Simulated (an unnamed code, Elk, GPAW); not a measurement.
## Fitting the PBEsol energy curve of Ti3In

The structure is cubic, space group Fm-3m (No. 225). Conventional cell: a = 6.642 Å, b = 6.642 Å, c = 6.642 Å, α = 90.00°, β = 90.00°, γ = 90.00°. Around In (site symmetry m-3m) lie 8 Ti at 2.88 Å. Ti (site symmetry -43m) has 4 In at 2.88 Å and 4 Ti at 2.88 Å as nearest neighbours. Ti (site symmetry m-3m) has 8 Ti at 2.88 Å as nearest neighbours.

The cell comes from a database or a generator and needn't be the stable form of this composition.

The cell was scaled at fixed shape and fractions and run with GPAW, PAW data sets generated for this functional, cutoff 600 eV; PBEsol, k mesh 7 × 7 × 7 on the cell of 4 atoms, fermi-dirac occupations of 0.05 eV, no spin polarisation, no spin-orbit coupling. Energies are those that the program minimises, any entropy of the smearing included. For a metal such a mesh isn't converged to the digits shown.

```tsv
V (Å³/atom)	energy over the lowest row (meV/atom)
17.2158	0.59
17.5821	0.00
17.9484	4.77
18.3147	?
18.6810	28.47
19.0473	46.28
19.4136	67.70
```

**Question.** Fit the third-order Birch-Murnaghan form, give V0, B0 and B′, and predict the energy left open.

**Answer.** With y = (V0/V)^(2/3), E = E0 + (9 V0 B0/16) [(y - 1)³ B′ + (y - 1)² (6 - 4y)]. Least squares through the rows shown give V0 = 17.4362 Å³/atom, E0 = -0.45 meV, B0 = 117.5 GPa (1 eV/Å³ = 160.218 GPa) and B′ = 4.24, with a largest miss of 0.04 meV. At V = 18.3147 the form with these constants gives 14.44 meV; the run gave 14.41 meV an atom. Other set-ups at this level, from all their volumes (Å³/atom, GPa): Elk, all-electron APW+lo, large basis: V0 17.406, B0 116.1; the unnamed code, all-electron LAPW, scalar-relativistic: V0 17.406, B0 116.3.

Wall time with 4 atoms in the input: PBEsol equation of state in the unnamed code, 62 s on 2 threads of Arm Neoverse V2. Time covers all that its run computed. The hosts were shared, and the unnamed code was a development build.
